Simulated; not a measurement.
**Energy landscape near a GeS structure**

All numbers below come from DFT PBE, scalar-relativistic, plane waves, PAW.

Settings: cutoff 420 eV, Γ-centred mesh 10×10×10 on the computed 4-atom cell, Gaussian smearing of 0.02 eV; no spin polarisation.

Reference cell:

```xyz
4
Lattice="1.9341 -5.5290 0.0000 1.9341 5.5290 0.0000 0.0000 0.0000 3.8618" Properties=species:S:1:pos:R:3 pbc="T T T"
Ge    1.9341   -3.9997    0.9654
Ge    1.9341    3.9997    2.8963
S     1.9341   -1.6487    0.9654
S     1.9341    1.6487    2.8963
```

Each variant moves atoms of this cell by the vectors given, if any (Å), and then applies a symmetric strain (tensor components, Cartesian axes). The reference cell isn't relaxed at this level. Energies are per atom at zero smearing, counted from the reference cell. Pressure is positive in compression.

1. strain (xx yy zz yz xz xy, %) 1.99 2.82 0.91 0.05 -0.54 -0.24; moves: Ge1 (0.060, -0.013, -0.043); Ge2 (-0.010, -0.012, 0.022); S3 (0.014, 0.003, -0.029); S4 (-0.063, 0.022, 0.050)
2. strain (xx yy zz yz xz xy, %) -3.42 -6.89 0.85 0.00 0.00 0.00; moves: Ge1 (0.000, 0.067, 0.000); Ge2 (0.000, -0.067, 0.000); S3 (0.000, 0.347, 0.000); S4 (0.000, -0.347, 0.000)
3. strain (xx yy zz yz xz xy, %) 2.30 0.34 1.38 0.00 0.00 0.00; moves: Ge1 (0.000, -0.003, 0.000); Ge2 (0.000, 0.003, 0.000); S3 (0.000, -0.042, 0.000); S4 (0.000, 0.042, 0.000)
4. strain (xx yy zz yz xz xy, %) 0.72 -3.52 -7.04 0.00 0.00 0.00; moves: Ge1 (0.000, -0.301, 0.000); Ge2 (0.000, 0.301, 0.000); S3 (0.000, -0.185, 0.000); S4 (0.000, 0.185, 0.000)
5. no strain; moves: S3 (0.045, 0.000, 0.000)
6. strain (xx yy zz yz xz xy, %) 2.50 -4.52 6.45 0.00 0.00 0.00; moves: Ge1 (0.000, 0.034, 0.000); Ge2 (0.000, -0.034, 0.000); S3 (0.000, 0.026, 0.000); S4 (0.000, -0.026, 0.000)
7. strain (xx yy zz yz xz xy, %) 1.10 1.20 2.65 0.00 -0.37 0.00; moves: Ge1 (0.000, -0.032, 0.000); Ge2 (0.000, 0.028, 0.000); S3 (0.000, 0.032, 0.000); S4 (0.000, -0.028, 0.000)
8. strain (xx yy zz yz xz xy, %) -3.01 -1.42 -1.61 0.00 0.00 0.00; moves: Ge1 (0.000, 0.040, 0.000); Ge2 (0.000, -0.040, 0.000); S3 (0.000, 0.015, 0.000); S4 (0.000, -0.015, 0.000)
9. strain (xx yy zz yz xz xy, %) -3.36 3.35 -1.93 0.00 0.00 0.00; moves: Ge1 (0.000, 0.211, 0.000); Ge2 (0.000, -0.211, 0.000); S3 (0.000, -0.016, 0.000); S4 (0.000, 0.016, 0.000)
10. strain (xx yy zz yz xz xy, %) -3.41 -3.49 -1.97 0.00 0.00 2.00; moves: Ge1 (-0.045, -0.008, 0.000); Ge2 (-0.042, -0.094, 0.000); S3 (0.050, -0.044, 0.000); S4 (0.038, 0.146, 0.000)
11. strain (xx yy zz yz xz xy, %) 3.70 3.88 0.79 0.00 0.00 0.00; moves: Ge1 (0.000, 0.017, 0.000); Ge2 (0.000, 0.035, 0.000); S3 (0.000, -0.005, 0.000); S4 (0.000, -0.046, 0.000)
12. strain (xx yy zz yz xz xy, %) 4.42 -0.58 -2.59 0.00 0.00 0.00; moves: Ge1 (0.000, -0.008, 0.000); Ge2 (0.000, -0.015, 0.000); S3 (0.000, -0.027, 0.000); S4 (0.000, 0.051, 0.000)

The reference cell has pressure 1.56 GPa, largest force 0.244 eV/Å and gap 0.64 eV.

```csv
result,ΔE (meV/atom),P (GPa),largest force (eV/Å),gap on mesh (eV)
A,107.9,4.16,1.24,0.27
B,103.8,4.59,0.93,0.14
C,114.4,10.83,2.05,0.93
D,1.8,-1.35,0.39,0.66
E,21.4,2.02,0.92,0.67
F,7.2,-2.57,0.43,0.70
G,37.5,6.97,0.84,0.49
H,229.1,15.58,5.12,0.59
I,7.1,0.17,0.48,0.98
J,22.4,-3.58,0.78,0.58
K,56.3,1.12,1.01,1.05
L,0.3,1.58,0.27,0.64
```

(1) Which variant gave which result?

Results:

(1) A is 2, B is 4, C is 9, D is 1, E is 12, F is 7, G is 8, H is 10, I is 3, J is 11, K is 6, L is 5.

This form isn't the usual stable structure of the compound.

Run times: 13 timed runs behind this (PBE single point; inputs of 4 atoms) took 18 s to 2 min of wall time each (median 25 s), on one thread (processor not recorded). The program was a development build.
